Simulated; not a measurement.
# Si3Mo5: field gradients against cell size

Reference cell: an entry of the Crystallography Open Database (COD), ions relaxed with PBE at fixed cell.

Space group I4/mcm (No. 140); a = 9.6200, c = 4.9000 Å.

```csv
site,Wyckoff,site symmetry,x,y,z
Si1,4a,422,0.0000,0.0000,0.2500
Si3,8h,m.2m,0.6674,0.1674,0.5000
Mo7,4b,-42m,0.5000,0.0000,0.7500
Mo9,16k,m..,0.0767,0.2240,0.0000
```

One atom of each set is listed; the run and its k-mesh use a cell of 16 atoms with edges of 7.23, 7.23, 7.23 Å.

The numbers come from a DFT calculation (PBE, plane waves and PAW, scalar-relativistic, 420 eV cutoff, Γ-centred 8×8×8 k-points, Fermi–Dirac smearing 0.05 eV).

The cell is scaled uniformly, and the ions relax again at each size.

(1) How do the gradients (10²¹ V/m²) respond?

At this cell the principal stresses reach 5 GPa in size with PBE, which can matter for small gradients. The run finds no gap above 0.1 eV (a metal, or nearly one), so the gradients can move by 10 % or more with the k-mesh. Without spin–orbit coupling (the program notes it for Mo) the gradients can shift by some per cent, and by up to a factor of two, as the program warns.

Answers

(1) 

```tsv
V/V₀	Si1 V_zz (η)	Si3 V_zz (η)	Mo7 V_zz (η)	Mo9 V_zz (η)
0.94	3.46 (0.00)	4.13 (0.34)	4.08 (0.00)	4.45 (0.81)
0.96	3.45 (0.00)	4.10 (0.34)	3.18 (0.00)	4.53 (0.79)
0.98	3.43 (0.00)	4.07 (0.34)	2.38 (0.00)	4.59 (0.78)
1.00	3.40 (0.00)	4.03 (0.34)	1.67 (0.00)	4.63 (0.76)
1.02	3.38 (0.00)	4.00 (0.34)	1.01 (0.00)	4.67 (0.75)
1.04	3.36 (0.00)	3.96 (0.34)	0.41 (0.00)	4.70 (0.74)
1.06	3.33 (0.00)	3.92 (0.34)	-0.12 (0.00)	4.72 (0.73)
```

Logarithmic slopes d ln|V_zz|/d ln V over the series, for the sites that change steadily: Si1 -0.3, Si3 -0.4, Mo9 0.5. Point charges on a uniformly scaled lattice would give −1; atoms that shift within the cell as it changes, and charge that moves in the bonds, make the difference.

Timing: 7 timed runs behind this (inputs of 16 atoms) took 31 to 54 s of wall time each (median 34 s), on 4 threads of Intel Xeon Platinum 8375C (Ice Lake). Launch command: `dft run input.yaml --threads 4 --pin off --max-ram 8192MiB --backend cpu --events-out ev --progress --plain --runs-dir out`. The hosts were shared, so the times are rough. The program was a development build.
